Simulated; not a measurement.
Equation of state of NbAs2

A database entry relaxed whole under r2SCAN (C2/m):

```
Nb As
1.0
     4.68899   -1.70729   -0.00769
     4.68899    1.70729   -0.00769
    -3.84617    0.00000    6.82754
Nb As
2 4
Direct
  0.15745 0.15745 0.19670
  0.84255 0.84255 0.80330
  0.40510 0.40510 0.10506
  0.59490 0.59490 0.89494
  0.85944 0.85944 0.47132
  0.14056 0.14056 0.52868
```

The cell was scaled uniformly, its shape held, and the atoms relaxed at each volume with plane-wave PAW DFT (r2SCAN, 500 eV, 8×8×4 Γ-centred mesh, fermi-dirac occupations of width 0.100 eV; no spin, no spin-orbit coupling). One row is withheld.

| volume (Å³/atom) | energy over the lowest (meV/atom) | pressure (GPa) |
| --- | --- | --- |
| 17.110 | 31.0 | 9.64 |
| 17.474 | 13.3 | 6.08 |
| 17.838 | 3.2 | 2.88 |
| 18.202 | 0.0 | 0.02 |
| 18.566 | ? | ? |
| 18.930 | 11.4 | -4.83 |
| 19.294 | 24.9 | -6.87 |

Q: Fit the pressures of the other rows to the third-order Birch-Murnaghan form.

A: With f = [(V₀/V)^(2/3) − 1]/2 and P = 3B₀f(1 + 2f)^(5/2)[1 + 3(B₀′ − 4)f/2], least squares gives V₀ = 18.21 Å³ an atom, B₀ = 135 GPa and B₀′ = 4.5; the rows miss the fit by less than 0.01 GPa. The slope of the energies differs from these pressures by less than 0.05 GPa.

Q: What does the withheld row hold?

A: The fit gives -2.54 GPa at 18.566 Å³; the run gave -2.54 GPa and 3.0 meV an atom.

Caveats: the shape of the cell was held, so B₀ is an upper bound where the axes differ in stiffness; 0 K, fixed nuclei; the symmetry was kept, and this need not be the phase that is stable at 0 K; one mesh for all volumes; pressure is positive in compression.

Run times: 8 timed runs behind this (inputs of 6 atoms) needed 53 s to 3.3 min of wall time each (median 1.8 min), on 2 threads of Intel Xeon Platinum 8488C (Sapphire Rapids). Launch command: `dft run input.yaml --threads 2 --pin off --max-ram 5632MiB --backend cpu --events-out ev --progress --plain --runs-dir out`. The hosts were shared with other jobs. The program was a development build.
